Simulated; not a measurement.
# LuAs: frozen-core PAW against all-electron methods

```
Lu As
1.0
     0.00000    2.83819    2.83819
     2.83819    0.00000    2.83819
     2.83819    2.83819    0.00000
Lu As
1 1
Direct
  0.50000 0.50000 0.50000
  0.00000 0.00000 0.00000
```

Atoms are numbered in the order listed.

The conventional cell has a = 5.676 Å, b = 5.676 Å, c = 5.676 Å, α = 90.00°, β = 90.00°, γ = 90.00°. Around Lu (atom 1) lie 6 As at 2.84 Å. Around As (atom 2) lie 6 Lu at 2.84 Å.

Structure from Materials Project entry mp-2017 (possibly hypothetical), not relaxed further.

No spin–orbit coupling, which matters for the heavy atoms here.

Methods: DFT, LDA, PAW with the program's default frozen-core files, scalar-relativistic; DFT, LDA, all-electron LAPW, scalar-relativistic.

For PAW: a Γ-centred 10×10×10 k mesh, Fermi–Dirac smearing of 0.08 eV, cutoff 420 eV, no spin polarisation; the PAW files were made with PBE, and the program remakes their frozen cores for this functional. LAPW targets a basis error of 0.5 meV/atom. The runs share mesh, smearing and spin set-up. Plane-wave (PAW) pressures include the program's estimate of the Pulay term.

Stress and pressure are positive in compression.

Levels count from the Fermi level.

PAW results:

| quantity | PAW |
| --- | --- |
| pressure (GPa) | -5.57 |
| highest filled level at L (eV) | -2.128 |
| lowest empty level at L (eV) | 3.753 |
| highest filled level at K (eV) | -1.552 |
| lowest empty level at K (eV) | 1.201 |
| highest filled level at Γ (eV) | -4.879 |
| lowest empty level at Γ (eV) | 0.632 |

(1) What does full-potential LAPW give for the same quantities?

## Answers

(1) 
| quantity | LAPW |
| --- | --- |
| pressure (GPa) | -5.56 |
| highest filled level at L (eV) | -2.128 |
| lowest empty level at L (eV) | 3.753 |
| highest filled level at K (eV) | -1.552 |
| lowest empty level at K (eV) | 1.202 |
| highest filled level at Γ (eV) | -4.884 |
| lowest empty level at Γ (eV) | 0.631 |

Cost: of two timed runs behind this (inputs of 2 atoms), the shorter took 6.7 s of wall time and the longer 26 s, on one thread (processor not recorded). The program was a development build.
